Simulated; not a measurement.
# Compressing NbRh3: a fit and a missing row

NbRh3, Pm-3m, a = 3.866 Å. The structure is a COD entry; whether it is the stable form wasn't checked. The program: r2SCAN, PAW, 500 eV, Γ-centred 12×12×12 mesh on 4 atoms, Gaussian smearing 0.10 eV; no spin polarisation. Symmetry fixes shape and atoms, so the cell is only scaled; pressure is positive in compression.

```tsv
V (Å³/atom)	P (GPa)
13.582	?
14.016	8.95
14.449	0.00
14.883	-7.53
15.316	-13.85
```

**Question.** Take V0 = 14.449 Å³/atom, fit the third-order Birch–Murnaghan form to the other rows, and predict the missing pressure.

**Answer.** With the Eulerian strain f = ½[(V0/V)^(2/3) − 1] and y = P/[3f(1 + 2f)^(5/2)], the form is the line y = B0 + 1.5 B0 (B0′ − 4) f. Rows (f, y): 0.01025, 276.7; -0.00977, 269.9; -0.01905, 267.1. Means f = -0.006190, y = 271.23; Σ(Δf)² = 0.0004485, ΣΔfΔy = 0.1478; the slope is their ratio. y = 273.3 + 329.6 f GPa, so B0 = 273.3 GPa and B0′ = 4 + 2 × (329.6)/(3 × 273.3) = 4.80. At V = 13.582, f = 0.02106, y = 280.24 and P = 19.63 GPa. The run gave 19.59 GPa, so the fit is 0.04 GPa too high, a small miss on the scale of the series. The form still works here, 33 % of the fitted range beyond its end.

Cost: 5 runs of about 2.7 core-minutes in all, on Arm Neoverse V2 (shared hosts).